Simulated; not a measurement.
Relax this structure to zero stress and force, keeping its symmetry:

```yaml
crystal:
  lattice:
    - [0.00000, 3.41873, 3.41873]
    - [3.41873, 0.00000, 3.41873]
    - [3.41873, 3.41873, 0.00000]
  atoms:
    - { symbol: Sb, position: [0.25000, 0.25000, 0.25000] }
    - { symbol: Sb, position: [0.75000, 0.75000, 0.75000] }
    - { symbol: Au, position: [0.00000, 0.00000, 0.00000] }
```

These are results of an electronic-structure code, DFT r2SCAN, scalar-relativistic, plane waves, PAW, not measurements.

Settings: cutoff 500 eV, Γ-centred mesh 10×10×10 on the computed 3-atom cell, Gaussian smearing of 0.10 eV; no spin polarisation.

What does it relax to?

The volume doesn't move by more than 0.01 Å³/atom to 26.64 Å³/atom, and the energy changes by under 0.1 meV/atom. Final structure:
```cif
data_structure
_symmetry_space_group_name_H-M 'P 1'
_symmetry_Int_Tables_number 1
_cell_length_a 4.8348
_cell_length_b 4.8348
_cell_length_c 4.8348
_cell_angle_alpha 60.000
_cell_angle_beta 60.000
_cell_angle_gamma 60.000
_cell_volume 79.91
loop_
_atom_site_label
_atom_site_type_symbol
_atom_site_fract_x
_atom_site_fract_y
_atom_site_fract_z
_atom_site_occupancy
Sb1 Sb 0.25000 0.25000 0.25000 1
Sb2 Sb 0.75000 0.75000 0.75000 1
Au1 Au 0.00000 0.00000 0.00000 1
```

Spin–orbit coupling is left out, which can shift energies with elements as heavy as these.

Time and hardware: a run of the r2SCAN cell relaxation behind this (3 atoms in its input) took 32 s of wall time on one thread of Arm Neoverse V1, with a peak memory of 0.62 GiB. Launch command: `dft run input.yaml --threads 1 --pin off --max-ram 2560MiB --backend cpu --events-out ev --progress --plain --runs-dir out`. The host was shared with other jobs. The program was a development build.
